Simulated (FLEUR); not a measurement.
# TiSe (P6_3/mmc) in FLEUR: notebook, part 2 of 2

FLEUR MaX-R8.1 (later development tree).

## (3) Equation of state, LDA, 16.03 Å³/atom (volume scaled by 0.94)

Changes to inp.xml since step 2:

```diff
@@ -6,3 +6,3 @@
    <calculationSetup>
-      <cutoffs Kmax="4.34" Gmax="13.4" GmaxXC="13.4" numbands="0"/>
+      <cutoffs Kmax="4.47" Gmax="13.9" GmaxXC="13.9" numbands="0"/>
       <scfLoop itmax="60" minDistance="0.00001" maxIterBroyd="15" imix="Anderson" alpha="0.05" precondParam="0.0" spinf="2.0" sdNocoIR="T"/>
@@ -24,3 +24,3 @@
       <xi:include xmlns:xi="http://www.w3.org/2001/XInclude" href="sym.xml"> </xi:include>
-      <bulkLattice scale="1.0">
+      <bulkLattice scale="0.9795861087">
          <bravaisMatrix>
@@ -34,3 +34,3 @@
       <species name="Selenium (Se)" element="Se" atomicNumber="34">
-         <mtSphere radius="2.26" gridPoints="747" logIncrement="0.017"/>
+         <mtSphere radius="2.19" gridPoints="747" logIncrement="0.017"/>
          <atomicCutoffs lmax="9" lnonsphr="9"/>
@@ -49,3 +49,3 @@
       <species name="Titanium (Ti)" element="Ti" atomicNumber="22">
-         <mtSphere radius="2.26" gridPoints="747" logIncrement="0.016"/>
+         <mtSphere radius="2.19" gridPoints="747" logIncrement="0.016"/>
          <atomicCutoffs lmax="9" lnonsphr="9"/>
```

Potentials or basis: all-electron, FLAPW.

Run with:

```bash
> inpgen -f crystal.txt -profile fastHighL
> # inp.xml edited to the form shown
> fleur_MPI
```

Log:

```text
Welcome to FLEUR        (www.flapw.de)
      MaX-Release 8.1          (www.max-centre.eu)

 ========== k-point set info ==========
 Selected k-point list: default-1
 k-point list type: mesh
 9 x 9 x 5
 Number of k points: 36

 ------------Calculation Setup---------------------------
 Number of MPI-tasks      :            1
 Number of PE/node        :            1
 Number of OMP-threads    :            1
 Most efficient MPI parallelization for:
           1           2           3           4           6           9          12          18          36
 Additional eigenvalue parallelization possible
 Number of basis functions:          805
 Approximate size of matrices (H+S) per k-point:         0.010 GB
 --------------------------------------------------------
 Iteration:     1   Distance:       5.57344107 me/bohr^3
 Iteration:     2   Distance:       5.20724885 me/bohr^3
 Iteration:     3   Distance:       1.84107441 me/bohr^3
 Iteration:     4   Distance:       0.62566430 me/bohr^3
 Iteration:     5   Distance:       0.49472710 me/bohr^3
 Iteration:     6   Distance:       0.15450309 me/bohr^3
 Iteration:     7   Distance:       0.04900442 me/bohr^3
 Iteration:     8   Distance:       0.04543137 me/bohr^3
 Iteration:     9   Distance:       0.00631044 me/bohr^3
 Iteration:    10   Distance:       0.00174625 me/bohr^3
 Iteration:    11   Distance:       0.00074759 me/bohr^3
 Iteration:    12   Distance:       0.00016162 me/bohr^3
 Iteration:    13   Distance:       0.00012087 me/bohr^3
 Iteration:    14   Distance:       0.00002839 me/bohr^3
 Iteration:    15   Distance:       0.00000139 me/bohr^3

 ********************************************************************
 Run finished successfully
 Stop message:
   all done
 ********************************************************************
```

out.xml (last iteration):

```text
<iteration numberForCurrentRun="   15" overallNumber="   15">
         <energyParameters units="Htr">
            <atomicEP atomType="1" spin="1" branch="4s" branchLowest="-7.22" branchHighest="0.61" value="-0.1455260263"/>
            <atomicEP atomType="1" spin="1" branch="4p" branchLowest="-5.02" branchHighest="1.33" value="0.1670994030"/>
            <atomicEP atomType="1" spin="1" branch="4d" branchLowest="-1.36" branchHighest="2.58" value="0.4100838246"/>
            <atomicEP atomType="1" spin="1" branch="4f" branchLowest="-9.99" branchHighest="3.52" value="0.5739456008"/>
            <loAtomicEP atomType="1" spin="1" branch="3d" branchLowest="-9.99" branchHighest="-1.36" value="-1.3679030196"/>
            <loAtomicEP atomType="1" spin="1" branch="4s" branchLowest="-7.22" branchHighest="0.61" value="-0.1455260263"/>
            <loAtomicEP atomType="1" spin="1" branch="4p" branchLowest="-5.02" branchHighest="1.33" value="0.1646159673"/>
            <loAtomicEP atomType="1" spin="1" branch="4f" branchLowest="-9.99" branchHighest="3.52" value="0.5739481510"/>
            <atomicEP atomType="2" spin="1" branch="4s" branchLowest="-1.59" branchHighest="2.99" value="0.2126085737"/>
            <atomicEP atomType="2" spin="1" branch="4p" branchLowest="-0.68" branchHighest="3.51" value="0.3205681062"/>
            <atomicEP atomType="2" spin="1" branch="3d" branchLowest="-9.99" branchHighest="0.75" value="0.3676808848"/>
            <atomicEP atomType="2" spin="1" branch="4f" branchLowest="-9.99" branchHighest="3.64" value="0.6005736631"/>
            <loAtomicEP atomType="2" spin="1" branch="3s" branchLowest="-19.04" branchHighest="-1.59" value="-1.6515187884"/>
            <loAtomicEP atomType="2" spin="1" branch="3p" branchLowest="-15.67" branchHighest="-0.68" value="-0.7942743249"/>
            <loAtomicEP atomType="2" spin="1" branch="3p" branchLowest="-15.67" branchHighest="-0.68" value="-0.7942743249"/>
            <loAtomicEP atomType="2" spin="1" branch="3d" branchLowest="-9.99" branchHighest="0.75" value="0.3674403050"/>
            <loAtomicEP atomType="2" spin="1" branch="4f" branchLowest="-9.99" branchHighest="3.64" value="0.6005766387"/>
         </energyParameters>
         <eigenvalues>
            <eigenvaluesAt spin="1" ikpt="1" k_x="0.00000000" k_y="0.00000000" k_z="0.00000000">
                      -1.6520200178       -1.6509634882       -1.3702009011       -1.3702009011       -1.3701783649
[... 85 lines left out ...]
            </coreIsomerShift>
            <isomerShift atomType="1" nucleusRadius="0.0001013" averageDensity="39840.52313"/>
            <isomerShift atomType="2" nucleusRadius="0.0000858" averageDensity="8465.01367"/>
            <electricFieldGradient atomType="1" VXX="-0.05503" VYY="-0.05503" VZZ="0.11005" asymParam="0.00000">
            </electricFieldGradient>
            <electricFieldGradient atomType="2" VXX="0.16297" VYY="0.16297" VZZ="-0.32594" asymParam="0.00000">
            </electricFieldGradient>
         </moessbauerParams>
         <totalEnergy                                    value="    -6558.4090240745" units="Htr">
            <sumOfEigenvalues                            value="    -3785.2180321522">
               <coreElectrons value="-3745.7685899387"/>
               <valenceElectrons value="-39.4494422135"/>
            </sumOfEigenvalues>
            <densityCoulombPotentialIntegral value="-10141.5300919620"/>
            <densityEffectivePotentialIntegral value="-10473.5658392907"/>
            <chargeDenXCDenIntegral value="-250.7536248252"/>
            <FockExchangeEnergyValence value="0.0000000000"/>
            <FockExchangeEnergyCore value="0.0000000000"/>
            <atomTypeDependentContributions atomType="1">
               <electronNucleiInteractionDifferentMTs value="5843.7860816428"/>
               <MadelungTerm value="-39.5568805933"/>
            </atomTypeDependentContributions>
            <atomTypeDependentContributions atomType="2">
               <electronNucleiInteractionDifferentMTs value="2016.9102985641"/>
               <MadelungTerm value="-24.9848996066"/>
            </atomTypeDependentContributions>
            <tkbTimesEntropy value="0.0011423610"/>
            <freeEnergy value="-6558.4101664355"/>
            <extrapolationTo0K value="-6558.4095952550"/>
         </totalEnergy>
         <densityConvergence units="me/bohr^3">
            <chargeDensity spin="1" distance="0.0000013904"/>
         </densityConvergence>
      </iteration>
```

Wall time 2 min (1 thread of Arm Neoverse V2, shared host); peak memory 0.09 GiB.

Results:

* Free energy: -178463.4322 eV
* Band gap on the k mesh: none (metal or under the smearing width)
* Valence electrons inside the program's atomic spheres: Se 14.08; Ti 10.08 (radii Se 2.19, Ti 2.19 bohr)

## (4) Equation of state, LDA, 16.38 Å³/atom (volume scaled by 0.96)

Changes to inp.xml since step 3:

```diff
@@ -24,3 +24,3 @@
       <xi:include xmlns:xi="http://www.w3.org/2001/XInclude" href="sym.xml"> </xi:include>
-      <bulkLattice scale="0.9795861087">
+      <bulkLattice scale="0.9864848297">
          <bravaisMatrix>
```

Run with:

```bash
> inpgen -f crystal.txt -profile fastHighL
> # inp.xml edited to the form shown
> fleur_MPI
```

Run time: 2 min. Hardware: 1 thread of Arm Neoverse V2, shared host; peak memory 0.09 GiB.

It converged, with:

- Free energy: -178463.4541 eV
- Band gap on the k mesh: none (metal or under the smearing width)
- Valence electrons inside the program's atomic spheres: Se 14.06; Ti 10.05 (radii Se 2.19, Ti 2.19 bohr)

## (5) Equation of state, LDA, 17.06 Å³/atom

Changes to inp.xml since step 4:

```diff
@@ -24,3 +24,3 @@
       <xi:include xmlns:xi="http://www.w3.org/2001/XInclude" href="sym.xml"> </xi:include>
-      <bulkLattice scale="0.9864848297">
+      <bulkLattice scale="1.0000000000">
          <bravaisMatrix>
```

Run with:

```bash
> inpgen -f crystal.txt -profile fastHighL
> # inp.xml edited to the form shown
> fleur_MPI
```

It took 2.5 min on 1 thread of Arm Neoverse V2, shared host; peak memory 0.09 GiB.

The run converged. Its results:

```
Free energy                                           : -178463.4270 eV
Band gap on the k mesh                                : none (metal or under the smearing width)
Valence electrons inside the program's atomic spheres : Se 14.03; Ti 10.01 (radii Se 2.19, Ti 2.19 bohr)
```

## (6) Equation of state, LDA, 17.74 Å³/atom (volume scaled by 1.04)

Changes to inp.xml since step 5:

```diff
@@ -24,3 +24,3 @@
       <xi:include xmlns:xi="http://www.w3.org/2001/XInclude" href="sym.xml"> </xi:include>
-      <bulkLattice scale="1.0000000000">
+      <bulkLattice scale="1.0131594038">
          <bravaisMatrix>
```

Potentials or basis: all-electron, FLAPW.

Run with:

```bash
> inpgen -f crystal.txt -profile fastHighL
> # inp.xml edited to the form shown
> fleur_MPI
```

It took 2.8 min on 1 thread of Arm Neoverse V2, shared host; peak memory 0.09 GiB.

Results (log left out):

```yaml
Free_energy: -178463.3216 eV
Band_gap_on_the_k_mesh: none (metal or under the smearing width)
Valence_electrons_inside_the_program's_atomic_spheres: Se 14.00; Ti 9.97 (radii Se 2.19, Ti 2.19 bohr)
```

## (7) Equation of state, LDA, 18.08 Å³/atom (volume scaled by 1.06)

Changes to inp.xml since step 6:

```diff
@@ -24,3 +24,3 @@
       <xi:include xmlns:xi="http://www.w3.org/2001/XInclude" href="sym.xml"> </xi:include>
-      <bulkLattice scale="1.0131594038">
+      <bulkLattice scale="1.0196128224">
          <bravaisMatrix>
```

Run with:

```bash
> inpgen -f crystal.txt -profile fastHighL
> # inp.xml edited to the form shown
> fleur_MPI
```

Wall time 2.8 min (1 thread of Arm Neoverse V2, shared host); peak memory 0.09 GiB.

The run converged. Its results:

* Free energy: -178463.2446 eV
* Band gap on the k mesh: none (metal or under the smearing width)
* Valence electrons inside the program's atomic spheres: Se 13.98; Ti 9.95 (radii Se 2.19, Ti 2.19 bohr)

## (8) Equation of state, LDA

Potentials or basis: all-electron, FLAPW.

No new run: the results of the series are fitted here.

What came out:

* Equilibrium volume: 16.51 Å³/atom
* Bulk modulus at fixed shape and positions: 133 GPa
* Pressure derivative of the bulk modulus: 4.5 (rough: it moves with the points fitted)

Energy against volume, from the lowest point:
```tsv
volume (Å³/atom)	energy (meV/atom)
16.034	5.49
16.375	0.00
17.058	6.78
17.740	33.14
18.081	52.39
```

Caveat: the cell was scaled at fixed shape and fractional positions, which overstates the stiffness of a crystal with free parameters, most of all of layers and chains.
